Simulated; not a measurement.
Input and command of a plane-wave DFT calculation:

```yaml
crystal:
  lattice:
    - [1.4725919176, 0.85020134, 5.1728483878]
    - [-1.4725919176, 0.85020134, 5.1728483878]
    - [0.0, -1.70040268, 5.1728483878]
  atoms:
    - { symbol: Na, position: [0.5, 0.5, 0.5] }
    - { symbol: Ni, position: [0.0, 0.0, 0.0] }
    - { symbol: O, position: [0.26896567, 0.26896567, 0.26896567] }
    - { symbol: O, position: [0.73103433, 0.73103433, 0.73103433] }
basis:
  ecutwfc: 420
kpoints:
  mp_grid: { grid: [18, 18, 18] }
hamiltonian:
  xc: pbe
  hubbard: { sites: [{ species: Ni, l: d, u_eff: 4.0 }] }
scf:
  occupations: { method: gaussian, width: 0.05 }
output:
  forces: true
  stress: true
  eigenvalues: true
```

```bash
dft run input.yaml --threads 1 --pin off --max-ram 2560MiB --backend cpu --events-out ev --progress --plain --runs-dir out
```

Processor: Arm Neoverse V1, 1 thread, on a host shared with other jobs.

**Question.** Estimate time, memory and problem size.

**Answer.** About 57 s on 1 thread of Arm Neoverse V1 (shared host), peak memory 0.96 GiB. It solves 24 bands at 580 k points (the mesh reduced by the symmetry that the task leaves, which can be less than the crystal's) with about 755 plane waves, in 12 SCF iterations.
